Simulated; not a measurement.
These are results of DFT PBE, scalar-relativistic, plane waves, PAW, not measurements. Settings: cutoff 420 eV, Γ-centred meshes spaced at most about 0.3 Å⁻¹, and about 0.25 Å⁻¹ or finer for metals (2π included), Gaussian smearing. Cells run with spin keep no moment; the others have no spin polarisation.

Temperature and zero-point effects are left out.

Two relaxed structures of Mo2SeS3:

A.

```yaml
crystal:
  lattice:
    - [4.97368, 0.00000, 0.00000]
    - [0.00000, 4.97368, 0.00000]
    - [0.00000, 0.00000, 4.64799]
  atoms:
    - { symbol: Mo, position: [0.50000, 0.00000, 0.31843] }
    - { symbol: Mo, position: [0.00000, 0.50000, 0.31843] }
    - { symbol: Se, position: [0.00000, 0.00000, 0.14304] }
    - { symbol: S, position: [0.50000, 0.50000, 0.29875] }
    - { symbol: S, position: [0.50000, 0.00000, 0.79594] }
    - { symbol: S, position: [0.00000, 0.50000, 0.79594] }
```

B.

```yaml
crystal:
  lattice:
    - [3.25013, 0.00000, 0.00000]
    - [-1.62507, 2.81470, 0.00000]
    - [0.00000, 0.00000, 11.47597]
  atoms:
    - { symbol: Mo, position: [0.33333, 0.66667, 0.16824] }
    - { symbol: Mo, position: [0.33333, 0.66667, 0.83176] }
    - { symbol: Se, position: [0.00000, 0.00000, 0.00000] }
    - { symbol: S, position: [0.00000, 0.00000, 0.50000] }
    - { symbol: S, position: [0.00000, 0.00000, 0.29576] }
    - { symbol: S, position: [0.00000, 0.00000, 0.70424] }
```

Question: Which form is favoured at zero pressure, and by what margin per atom?

Answer: They are level within the accuracy (4 meV/atom apart, with A the lower in these runs). A has space group P4mm (No. 99), 19.2 Å³/atom and no gap on its mesh; B has space group P-6m2 (No. 187), 17.5 Å³/atom and no gap. B holds S–S units of three or more atoms (shortest 2.34 Å); in A the shortest S–S distance is 3.39 Å. In A, around Mo lie 1 S at 2.22 Å, 3 S at 2.43–2.49 Å and 2 Se at 2.62 Å; Se has 4 Mo at 2.62 Å and 4 S at 2.96 Å; S on a site of symmetry 4mm is surrounded by 4 Mo at 2.49 Å; 1 more site not described. In B, Mo is surrounded by 3 S at 2.38 Å and 3 Se at 2.69 Å; Se has 6 Mo at 2.69 Å, 6 Se at 3.25 Å and 2 S at 3.39 Å; around S on a site of symmetry -6m2 lie 2 S at 2.34 Å; 1 more site not described. Both come from invented guesses. The lowest form computed isn't among them: it has space group P3m1 (No. 156), 22.1 Å³/atom, is reached from a Materials Project cell and lies 0.75 eV/atom below the best shown.

For metals, differences of a few meV/atom aren't resolved. Cells relaxed within their symmetry can be saddle points. Some types were kept out of the candidates beforehand, so the set may lack a known form.
